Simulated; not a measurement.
CdPd, vacancy hop by nudged elastic band

Launch command:

```bash
dft run input.yaml --threads 4 --pin off --max-ram 8192MiB --backend cpu --events-out ev --progress --plain --runs-dir out
```

Input:

```yaml
crystal:
  lattice:
    - [6.080078, 0.0, 0.0]
    - [0.0, 6.080078, 0.0]
    - [0.0, 0.0, 7.291836]
  atoms:
    - { symbol: Cd, position: [0.00141297, 0.00559768, 0.00102245] }
    - { symbol: Pd, position: [0.25019368, 0.24494896, 0.24475669] }
    - { symbol: Cd, position: [-0.00310791, -0.00271786, 0.50577563] }
    - { symbol: Cd, position: [0.00042754, 0.49845211, -0.00493949] }
    - { symbol: Pd, position: [0.24854221, 0.75400204, 0.25308209] }
    - { symbol: Cd, position: [0.00090628, 0.5019227, 0.49785097] }
    - { symbol: Pd, position: [0.25398357, 0.75164755, 0.74697776] }
    - { symbol: Cd, position: [0.49839764, 0.00119602, 0.0010023] }
    - { symbol: Pd, position: [0.74887398, 0.25687389, 0.24903851] }
    - { symbol: Cd, position: [0.49797288, 0.00166439, 0.50009215] }
    - { symbol: Pd, position: [0.7523895, 0.24864648, 0.7471136] }
    - { symbol: Cd, position: [0.49376861, 0.49802609, 0.00109629] }
    - { symbol: Pd, position: [0.75150343, 0.75602536, 0.25173435] }
    - { symbol: Cd, position: [0.50613402, 0.49078756, 0.50030277] }
    - { symbol: Pd, position: [0.75420986, 0.74460324, 0.74726095] }
kpoints:
  mp_grid: { grid: [2, 2, 2] }
magnetization:
  spin_polarized: false
scf:
  occupations: { method: fermi_dirac, width: 0.05 }
hamiltonian:
  pseudopotentials: { kind: paw }
  xc: pbe
basis:
  ecutwfc: 420
neb:
  images: 5
  relax_end_points: true
  climbing: true
  f_tol: 0.05
  max_iterations: 40
  order_check: false
  final_atoms:
    - { symbol: Cd, position: [0.00141297, 0.00559768, 0.00102245] }
    - { symbol: Pd, position: [0.25019368, 0.24494896, 0.24475669] }
    - { symbol: Cd, position: [-0.00310791, -0.00271786, 0.50577563] }
    - { symbol: Cd, position: [0.00042754, 0.49845211, -0.00493949] }
    - { symbol: Pd, position: [0.24854221, 0.75400204, 0.25308209] }
    - { symbol: Cd, position: [0.00090628, 0.5019227, 0.49785097] }
    - { symbol: Pd, position: [0.2470627, 1.2471676, 0.75644818] }
    - { symbol: Cd, position: [0.49839764, 0.00119602, 0.0010023] }
    - { symbol: Pd, position: [0.74887398, 0.25687389, 0.24903851] }
    - { symbol: Cd, position: [0.49797288, 0.00166439, 0.50009215] }
    - { symbol: Pd, position: [0.7523895, 0.24864648, 0.7471136] }
    - { symbol: Cd, position: [0.49376861, 0.49802609, 0.00109629] }
    - { symbol: Pd, position: [0.75150343, 0.75602536, 0.25173435] }
    - { symbol: Cd, position: [0.50613402, 0.49078756, 0.50030277] }
    - { symbol: Pd, position: [0.75420986, 0.74460324, 0.74726095] }
```

Origin of the cell: a database entry, scaled a little.

The cell is 2×2×2 cells of CdPd with one Pd taken out; atom 7 (Pd) hops into the empty site, 3.01 Å away before the end points are relaxed. All atoms were shaken by about 0.02 Å first.

Output (shortened):

```
Warning: neb: disabling space-group detection — the band's intermediate images generally break the endpoint symmetry, so no spatial operation reduces the k-mesh or symmetrises the density, ex […]
Pseudopotentials: kind: paw
Pseudopotential: Cd, paw, valence charge 20, recommended cutoff 420 eV (normal), Cd.paw
Pseudopotential: Pd, paw, valence charge 18, recommended cutoff 420 eV (normal), Pd.paw
Functional definition: PBE
  exchange = pbe_x(kappa = kappa, mu = beta*pi^2/3)
  correlation = pbe_c(beta = beta)
parallel-image band execution: 2 concurrent image workers
NEB image 0
Crystal: 15 atoms, lattice volume = 269.560 Å³
Basis set: ecut = 420 eV, 5261 PW (Γ), exchange–correlation on 90×90×100 points (8 copies of the dense FFT grid, shifted against one another)
Bands: 172, of which v1, the nominal top of the filled ones, is band 143 counted from 1 (142 counted from 0)
[… 6 lines left out …]
Initial density: superposition of atomic densities (neutral atoms: chi_scale 0, normalization atom), corrected by the library's trained network
Functional: x = pbe(κ = 0.804, μ = 0.219515), c = pbe(β = 0.066725)
SCF iter   1: F=—  HF=-114850.555426 eV  Δρ=7.97e-3  dr2=3.65e-1  defer=19
SCF iter   2: F=—  HF=-114850.519765 eV  Δρ=3.95e-3  dr2=5.22e-2  defer=156
SCF iter   3: F=—  HF=-114850.520243 eV  Δρ=3.52e-3  dr2=4.37e-2  defer=156
[… 5 lines left out …]
SCF iter   9: F=—  HF=-114850.512593 eV  Δρ=7.78e-6  dr2=2.74e-7  defer=156
SCF iter  10: F=—  HF=-114850.512593 eV  Δρ=4.85e-6  dr2=1.00e-7
SCF iter  11: F=-114850.512593 eV  HF=-114850.512593 eV  Δρ=1.87e-6  dr2=1.73e-8
NEB iter   1: max|band force component| = 3.028e0 eV/Å  barrier→ = 3.2842 eV  barrier← = 3.2842 eV  Δτ_max = 0.2000 Å  (70 SCF iters)
NEB iter   2: max|band force component| = 6.746e-1 eV/Å  barrier→ = 1.6038 eV  barrier← = 1.6038 eV  Δτ_max = 0.1258 Å  (49 SCF iters)
NEB iter   3: max|band force component| = 2.175e-1 eV/Å  barrier→ = 1.3534 eV  barrier← = 1.3534 eV  CI = image 3  Δτ_max = 0.0227 Å  (48 SCF iters)
NEB iter   4: max|band force component| = 5.902e-2 eV/Å  barrier→ = 1.3420 eV  barrier← = 1.3420 eV  CI = image 3  Δτ_max = 0.0050 Å  (40 SCF iters)
NEB iter   5: max|band force component| = 1.129e-2 eV/Å  barrier→ = 1.3413 eV  barrier← = 1.3413 eV  CI = image 3  Δτ_max = 0.0000 Å  (30 SCF iters)
--- NEB band (7 images, 5 band iterations, 237 SCF iterations, 58 more in tests of the images' electronic states and relaxations of end points) ---
  forward barrier  = 1.341337 eV
  backward barrier = 1.341333 eV
  lagrangian_above_aufbau_ev (what the smearing adds, to first order; not taken off the barriers): saddle image -0.041452 eV, end points -0.063429 and -0.063562 eV
  climbing image's point = of an order that was not read
  energies are F+E_penalty+E_count in eV, relative to image 0
  image     s (Å)  Δ vs image 0  max|band force component| (eV/Å)
      0    0.0000      0.000000                                 —
      1    0.6022      0.150094                          7.445e-3
      2    1.2042      0.857275                          9.122e-3
  *   3    1.8061      1.341337                          1.129e-2
      4    2.4079      0.857481                          9.068e-3
      5    3.0098      0.150285                          7.428e-3
      6    3.6118      0.000004                                 —
```

The converged band:

```json
{"image": "0", "path over all atoms (Å)": "0.00", "ΔF (eV)": "0.000", "Pd x": "1.52", "y": "4.56", "z (Å)": "5.47"}
{"image": "1", "path over all atoms (Å)": "0.60", "ΔF (eV)": "0.150", "Pd x": "1.52", "y": "4.91", "z (Å)": "5.47"}
{"image": "2", "path over all atoms (Å)": "1.20", "ΔF (eV)": "0.857", "Pd x": "1.52", "y": "5.47", "z (Å)": "5.47"}
{"image": "3", "path over all atoms (Å)": "1.81", "ΔF (eV)": "1.341", "Pd x": "1.52", "y": "6.08", "z (Å)": "5.47"}
{"image": "4", "path over all atoms (Å)": "2.41", "ΔF (eV)": "0.857", "Pd x": "1.52", "y": "6.69", "z (Å)": "5.47"}
{"image": "5", "path over all atoms (Å)": "3.01", "ΔF (eV)": "0.150", "Pd x": "1.52", "y": "7.25", "z (Å)": "5.47"}
{"image": "6", "path over all atoms (Å)": "3.61", "ΔF (eV)": "0.000", "Pd x": "1.52", "y": "7.60", "z (Å)": "5.47"}
```

Relaxed start, forces in eV/Å:

```xyz
15
Lattice="6.080 0.000 0.000 0.000 6.080 0.000 0.000 0.000 7.292" Properties=species:S:1:pos:R:3:forces:R:3 pbc="T T T" image=0
Cd    0.021    0.020   -0.050   -0.001   -0.001    0.000
Pd    1.522    1.520    1.819    0.000    0.000    0.000
Cd    0.021    0.020    3.688   -0.001   -0.001    0.000
Cd    0.021    3.022   -0.050   -0.001    0.001   -0.001
Pd    1.522    4.561    1.819    0.000    0.000    0.000
Cd    0.021    3.022    3.688   -0.001    0.001    0.001
Pd    1.523    4.560    5.465    0.000    0.000    0.000
Cd    3.023    0.020   -0.049    0.001   -0.001   -0.001
Pd    4.563    1.520    1.819    0.000    0.000    0.000
Cd    3.023    0.020    3.688    0.001   -0.001    0.001
Pd    4.562    1.521    5.465    0.000    0.000    0.000
Cd    3.023    3.022   -0.049    0.001    0.001   -0.001
Pd    4.563    4.561    1.819    0.000    0.000    0.000
Cd    3.023    3.022    3.687    0.001    0.001    0.001
Pd    4.562    4.561    5.465    0.000    0.000    0.000
```

Highest image (3), forces in eV/Å:

```xyz
15
Lattice="6.080 0.000 0.000 0.000 6.080 0.000 0.000 0.000 7.292" Properties=species:S:1:pos:R:3:forces:R:3 pbc="T T T" image=3
Cd   -0.058    0.000    0.232   -0.010    0.000    0.003
Pd    1.521    1.674    1.821    0.000    0.001    0.000
Cd   -0.058    0.000    3.411   -0.010    0.000   -0.003
Cd    0.071    3.040   -0.256    0.000    0.000    0.003
Pd    1.521    4.406    1.821    0.000   -0.001    0.000
Cd    0.071    3.040    3.899    0.000    0.000   -0.003
Pd    1.521    6.080    5.467    0.000    0.000    0.000
Cd    3.100    0.000    0.232    0.010    0.000    0.003
Pd    4.561    1.723    1.821    0.000    0.011    0.000
Cd    3.100    0.000    3.410    0.010    0.000   -0.003
Pd    4.561    1.389    5.467    0.000   -0.006    0.000
Cd    2.971    3.040   -0.256    0.000    0.000    0.003
Pd    4.561    4.357    1.821    0.000   -0.011    0.000
Cd    2.971    3.040    3.898    0.000    0.000   -0.003
Pd    4.561    4.691    5.467    0.000    0.006    0.000
```

Relaxed end, forces in eV/Å:

```xyz
15
Lattice="6.080 0.000 0.000 0.000 6.080 0.000 0.000 0.000 7.292" Properties=species:S:1:pos:R:3:forces:R:3 pbc="T T T" image=6
Cd    0.018   -0.020   -0.045   -0.002    0.002   -0.002
Pd    1.520    1.519    1.823    0.000    0.000    0.001
Cd    0.019   -0.020    3.692   -0.002    0.002    0.002
Cd    0.019    3.058   -0.045   -0.002   -0.002   -0.002
Pd    1.519    4.559    1.824    0.000   -0.001    0.000
Cd    0.018    3.058    3.692   -0.001    0.000    0.002
Pd    1.520    7.599    5.470    0.000    0.000   -0.001
Cd    3.021   -0.020   -0.045    0.001    0.002   -0.001
Pd    4.559    1.519    1.824    0.000    0.000    0.000
Cd    3.020   -0.020    3.692    0.002    0.001    0.002
Pd    4.559    1.519    5.470    0.000    0.000    0.000
Cd    3.021    3.058   -0.044    0.001   -0.001   -0.002
Pd    4.559    4.559    1.824    0.000    0.000    0.000
Cd    3.020    3.058    3.692    0.002   -0.002    0.002
Pd    4.560    4.559    5.469    0.000    0.000    0.000
```

Barrier of this path: 1.34 eV forwards, 1.34 eV backwards, after 5 band iterations.

Caveats: the k mesh is coarse if the cell is a metal; a small cell with a neutral vacancy and no spin, whose shape can make like sites unlike; the cell is held at a rescaled volume, and strain moves barriers; the hop was drawn among near neighbours and need not be the easiest path; few images and a loose tolerance, and neither the top nor the ends were tested for their order.

Time: 2.4 min on 4 threads of Intel(R) Xeon(R) Platinum 8375C CPU @ 2.90GHz (Ice Lake), on a shared host, peak memory 2 GiB, from the program's own first density.
